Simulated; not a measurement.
## Varying the input for CrAs

The reference input for the program (plane-wave DFT with PAW):

```yaml
crystal:
  lattice:
    - [3.6301595279, 0.0, 0.0]
    - [-1.8150797639, 3.1438103709, 0.0]
    - [0.0, 0.0, 5.96808806]
  atoms:
    - { symbol: Cr, position: [0.0, 0.0, 0.0], spin: 3.0 }
    - { symbol: Cr, position: [0.0, 0.0, 0.5], spin: 3.0 }
    - { symbol: As, position: [0.33333333, 0.66666667, 0.25] }
    - { symbol: As, position: [0.66666667, 0.33333333, 0.75] }
basis:
  ecutwfc: 420
kpoints:
  mp_grid: { grid: [6, 6, 4] }
hamiltonian:
  xc: pbe
scf:
  occupations: { method: gaussian, width: 0.1 }
  lower_state_search: "off"
output:
  forces: true
  stress: true
  eigenvalues: true
  populations: true
magnetization:
  spin_polarized: true
```

Command:

```bash
dft run input.yaml --threads 1 --pin off --max-ram 1331MiB --backend cpu --events-out ev --progress --plain --runs-dir out
```

The run converges in 11 SCF iterations on 21 irreducible k-points: pressure -3.41 GPa, no gap, cell moment 5.51 μB.

Settings here are deliberately varied, not converged. Each trial's input is given as a difference from the reference's; energies are extrapolated to zero smearing where there is one, and pressure is positive in compression. Charged cells sit in a uniform background, and their pressures hang on that convention.

**Question.** Trial 1 (volume scaled):

```diff
 crystal:
   lattice:
-    - [3.6301595279, 0.0, 0.0]
-    - [-1.8150797639, 3.1438103709, 0.0]
-    - [0.0, 0.0, 5.96808806]
+    - [3.6082465622, 0.0, 0.0]
+    - [-1.8041232811, 3.124833186, 0.0]
+    - [0.0, 0.0, 5.9320625058]
   atoms:
-    - { symbol: Cr, position: [0.0, 0.0, 0.0], spin: 3.0 }
-    - { symbol: Cr, position: [0.0, 0.0, 0.5], spin: 3.0 }
-    - { symbol: As, position: [0.33333333, 0.66666667, 0.25] }
-    - { symbol: As, position: [0.66666667, 0.33333333, 0.75] }
+    - { symbol: Cr, position: [0.0, 0.0, 0.0], spin: 2.97 }
+    - { symbol: Cr, position: [0.0, 0.0, 0.5], spin: 2.97 }
+    - { symbol: As, position: [0.3333333333, 0.6666666667, 0.25], spin: -0.18 }
+    - { symbol: As, position: [0.6666666667, 0.3333333333, 0.75], spin: -0.18 }
 kpoints:
-  mp_grid: { grid: [6, 6, 4] }
+  mp_grid: { kspacing: 1.4 }
 hamiltonian:
-  xc: pbe
+  xc: pw92
+  hubbard: { sites: [{ species: Cr, l: d, u: 5.2, j: 1.1 }] }
+  dispersion: d3bj
 scf:
-  occupations: { method: gaussian, width: 0.1 }
+  occupations: { method: methfessel_paxton, width: 0.033 }
 output:
+  dos: { method: smearing }
```

How does this run end?

**Answer.** The run converges in 12 SCF iterations on 2 irreducible k-points: pressure 0.05 GPa, no gap, cell moment 7.50 μB. It warns that the dispersion damping is borrowed from another functional; that the count of filled bands differs between k-points; that the state wasn't tested for a lower one. Under a U the state reached may not be the lowest.

**Question.** Trial 2:

```diff
 crystal:
   atoms:
-    - { symbol: Cr, position: [0.0, 0.0, 0.0], spin: 3.0 }
-    - { symbol: Cr, position: [0.0, 0.0, 0.5], spin: 3.0 }
-    - { symbol: As, position: [0.33333333, 0.66666667, 0.25] }
-    - { symbol: As, position: [0.66666667, 0.33333333, 0.75] }
+    - { symbol: Cr, position: [0.0, 0.0, 0.0], spin: 2.97 }
+    - { symbol: Cr, position: [0.0, 0.0, 0.5], spin: 2.97 }
+    - { symbol: As, position: [0.3333333333, 0.6666666667, 0.25], spin: -0.18 }
+    - { symbol: As, position: [0.6666666667, 0.3333333333, 0.75], spin: -0.18 }
 kpoints:
-  mp_grid: { grid: [6, 6, 4] }
+  mp_grid: { grid: [3, 3, 1], shift: [0.58, 0.91, 0.14] }
 scf:
-  occupations: { method: gaussian, width: 0.1 }
+  occupations: { method: fermi_dirac, width: "600 K" }
```

How does this run end?

**Answer.** The run converges in 15 SCF iterations on 9 irreducible k-points: energy 27.6 meV per atom below the reference, pressure -3.29 GPa, largest force 0.029 eV/Å, no gap, cell moment 5.64 μB. It warns that the mesh lowers the symmetry.

**Question.** Trial 3:

```diff
 crystal:
   atoms:
-    - { symbol: Cr, position: [0.0, 0.0, 0.0], spin: 3.0 }
-    - { symbol: Cr, position: [0.0, 0.0, 0.5], spin: 3.0 }
-    - { symbol: As, position: [0.33333333, 0.66666667, 0.25] }
-    - { symbol: As, position: [0.66666667, 0.33333333, 0.75] }
+    - { symbol: Cr, position: [0.0, 0.0, 0.0], spin: 2.97 }
+    - { symbol: Cr, position: [0.0, 0.0, 0.5], spin: 2.97 }
+    - { symbol: As, position: [0.3333333333, 0.6666666667, 0.25], spin: -0.18 }
+    - { symbol: As, position: [0.6666666667, 0.3333333333, 0.75], spin: -0.18 }
 kpoints:
-  mp_grid: { grid: [6, 6, 4] }
+  mp_grid: { kspacing: 1.0 }
 hamiltonian:
-  xc: pbe
+  xc: pbesol
 output:
-  eigenvalues: true
+  eigenvalues: false
```

What happens?

**Answer.** The run converges in 11 SCF iterations on 4 irreducible k-points: pressure -7.94 GPa, cell moment 5.75 μB.

**Question.** Trial 4 (volume scaled):

```diff
 crystal:
   lattice:
-    - [3.6301595279, 0.0, 0.0]
-    - [-1.8150797639, 3.1438103709, 0.0]
-    - [0.0, 0.0, 5.96808806]
+    - [3.4333322393, 0.0, 0.0]
+    - [-1.7166661196, 2.9733529389, 0.0]
+    - [0.0, 0.0, 5.6444982614]
   atoms:
-    - { symbol: Cr, position: [0.0, 0.0, 0.0], spin: 3.0 }
-    - { symbol: Cr, position: [0.0, 0.0, 0.5], spin: 3.0 }
-    - { symbol: As, position: [0.33333333, 0.66666667, 0.25] }
-    - { symbol: As, position: [0.66666667, 0.33333333, 0.75] }
+    - { symbol: Cr, position: [0.0, 0.0, 0.0], spin: 2.97 }
+    - { symbol: Cr, position: [0.0, 0.0, 0.5], spin: 2.97 }
+    - { symbol: As, position: [0.3333333333, 0.6666666667, 0.25], spin: -0.18 }
+    - { symbol: As, position: [0.6666666667, 0.3333333333, 0.75], spin: -0.18 }
 basis:
-  ecutwfc: 420
+  ecutwfc: 110.0
 kpoints:
-  mp_grid: { grid: [6, 6, 4] }
+  mp_grid: { grid: [4, 7, 5] }
 hamiltonian:
-  xc: pbe
+  xc: blyp
 scf:
-  occupations: { method: gaussian, width: 0.1 }
+  occupations: { method: fermi_dirac, width: 0.063 }
+  max_iter: 89
```

How does this run end?

**Answer.** The run converges in 16 SCF iterations on 45 irreducible k-points: pressure 67.31 GPa (unreliable at so low a cutoff), largest force 0.230 eV/Å (unreliable too), no gap, cell moment 0.00 μB. It warns that the cutoff lies under the recommended one, 420 eV for these potentials; that the starting moments were lost; that the mesh lowers the symmetry. Forces of BLYP on these PAW sets can be off by 10 %.

**Question.** Trial 5:

```diff
 crystal:
   atoms:
-    - { symbol: Cr, position: [0.0, 0.0, 0.0], spin: 3.0 }
-    - { symbol: Cr, position: [0.0, 0.0, 0.5], spin: 3.0 }
+    - { symbol: Cr, position: [0.0, 0.0, 0.0], spin: 0.1 }
+    - { symbol: Cr, position: [0.0, 0.0, 0.5], spin: 0.1 }
+total_charge: 0.5
 kpoints:
-  mp_grid: { grid: [6, 6, 4] }
+  mp_grid: { grid: [3, 3, 2] }
 scf:
+  max_iter: 40
 output:
+  efg: {}
 magnetization:
+  magnetic_field: 10
```

What happens?

**Answer.** The run converges in 18 SCF iterations on 6 irreducible k-points: pressure -1.75 GPa (with the neutralising background of the charged cell), no gap, cell moment 5.06 μB (in the typed magnetic field).

**Question.** Trial 6 (origin moved):

```diff
 crystal:
   atoms:
-    - { symbol: Cr, position: [0.0, 0.0, 0.0], spin: 3.0 }
-    - { symbol: Cr, position: [0.0, 0.0, 0.5], spin: 3.0 }
-    - { symbol: As, position: [0.33333333, 0.66666667, 0.25] }
-    - { symbol: As, position: [0.66666667, 0.33333333, 0.75] }
+    - { symbol: Cr, position: [0.891, 0.99, 0.293] }
+    - { symbol: Cr, position: [0.891, 0.99, 0.793] }
+    - { symbol: As, position: [1.2243333333, 1.6566666667, 0.543] }
+    - { symbol: As, position: [1.5576666667, 1.3233333333, 1.043] }
 basis:
+  ecutrho_ratio: 3
 hamiltonian:
-  xc: pbe
+  xc: pbesol
 scf:
-  lower_state_search: "off"
 output:
-  populations: true
-magnetization:
-  spin_polarized: true
```

How does this run end?

**Answer.** The run converges in 8 SCF iterations on 21 irreducible k-points: pressure -21.36 GPa, no gap. It warns that the density cutoff lies under the recommended one.

Time and hardware: 7 timed runs behind this (inputs of 4 atoms) took 4.4 to 17 s of wall time each (median 12 s), on one thread (processor not recorded). For example: PBEsol single point (2 runs), 4.4 to 9.8 s each; BLYP single point, 12 s; PBE single point (3 runs), 12 to 17 s each. Each time covers all that its run computed. The program was a development build.
